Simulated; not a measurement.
Runs of the program on Mo2N. Symmetry: R-3m, No. 166, trigonal system. Conventional cell: a = 2.882 Å, b = 2.882 Å, c = 15.006 Å, α = 90.00°, β = 90.00°, γ = 120.00°. Mo (site symmetry 3m) is surrounded by 3 N at 2.15 Å. Around N (site symmetry -3m) lie 6 Mo at 2.15 Å. The cell comes from a database or a generator and needn't be the stable form of this composition.

```csv
task,level,U,k mesh,cutoff (eV),smearing,basis error allowed,mesh quality,gap on the mesh (eV),pressure (GPa),largest force (eV/Å)
single point,PBEsol,-,11 × 11 × 11,336,fermi-dirac 0.05 eV,0.001 eV/atom,not flagged,none,-7.0,0.28
density of states,PBEsol+U,Mo d U = 8 eV,11 × 11 × 11,311,fermi-dirac 0.05 eV,0.002 eV/atom,not flagged,none,-0.9,0.46
band structure,LDA,-,11 × 11 × 11,310,fermi-dirac 0.05 eV,0.002 eV/atom,not flagged,-,(a),0.38
single point,PBEsol,-,7 × 7 × 7,311,fermi-dirac 0.03 eV,0.002 eV/atom,coarse,none,(b),0.22
density of states,PBEsol+U,Mo d U = 4 eV,11 × 11 × 11,311,fermi-dirac 0.05 eV,0.002 eV/atom,not flagged,none,-6.2,(c)
```

Alike in all rows: potentials or basis all-electron LAPW, scalar-relativistic; no spin polarisation; cell as given.

Estimate the missing entries.

(a) -12.3; (b) -6.9; (c) 0.23.

Caveats: some runs use coarse meshes; U is the effective U less J, on atomic orbitals that reach past the spheres (some runs); U without spin polarisation on a metal has little footing (some runs); the k mesh is thin for a metal, which can move the energy by tens of meV per atom (some runs).

A k mesh can miss the band edges, and the runs leave out spin-orbit coupling on Mo.

A gap of «none» marks a metal or a gap under the smearing width.

Not every run made on this cell is shown here.

Time and hardware: 5 timed runs behind this (inputs of 3 atoms) needed 9.8 to 59 s of wall time each (median 40 s), on 2 threads of Arm Neoverse V1 or Arm Neoverse V2. Of these: PBEsol single point (2 runs), 9.8 to 40 s each; LDA band structure, 34 s. Launch command: `dft run input.yaml --threads 2 --pin off --max-ram 8192MiB --backend cpu --events-out ev --progress --plain --runs-dir out`. This isn't a like-for-like benchmark. The hosts were shared, and the program was a development build.
